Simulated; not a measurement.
## Electric field gradients in LiNbO₂ at a changed volume

The cell is a measured structure from the Crystallography Open Database (COD), relaxed with PBE at fixed cell and then changed (volume scaled by 1.02, ions relaxed).

Space group P6_3/mmc (No. 194); a = 2.9403, c = 10.5283 Å, γ = 120.00°.

```
site  Wyckoff  site symmetry       x       y       z
  Li       2a           -3m.  0.0000  0.0000  0.0000
  Nb       2d           -6m2  0.3333  0.6667  0.7500
   O       4f            3m.  0.3333  0.6667  0.1242
```

One atom of each set is listed.

Level of theory: DFT, PBE, plane waves and PAW, scalar-relativistic, collinear spin, 420 eV cutoff, Γ-centred 12×12×3 k-points, Fermi–Dirac smearing 0.02 eV. Start moments as typed (μB): 2 on each Nb, none on the rest.

C_Q = eQV_zz/h, which is 24.18 MHz for Q = 1 b and V_zz = 10²¹ V/m²; η = (V_xx − V_yy)/V_zz.

Li-7: I = 3/2, Q = -40.10 mb; ⁹³Nb: I = 9/2, Q = -320.0 mb; O-17: I = 5/2, Q = -25.58 mb. Q values from Pyykkö, Mol. Phys. 116, 1328 (2018).

| site | atoms | first shell | V_zz (10²¹ V/m²) | η | C_Q (MHz) |
| --- | --- | --- | --- | --- | --- |
| Li | 2 | 6 O at 2.14 Å | 0.018 | 0.00 | -0.017 |
| Nb | 2 | 6 O at 2.15 Å | 4.41 | 0.00 | -34.1 |
| O | 4 | 3 Li at 2.14 Å, 3 Nb at 2.15 Å | -1.89 | 0.00 | 1.17 |

An axis of threefold or higher order runs through Li, Nb and O, so V_zz lies along it and η is zero.

Without spin–orbit coupling (the program notes it for Nb) the gradients can shift by some per cent, and by up to a factor of two, as the program warns. The start moments die out, and the run ends without spin.

The relaxation (3 steps) took 21 s of wall time (21 s of CPU time) and 0.59 GiB at its peak, on 1 thread of Intel Xeon Platinum 8488C (Sapphire Rapids) (x86_64; 16 cores open to the job, memory cap 3.0 GiB, no GPU), a shared host with a load of 0.2 a core.
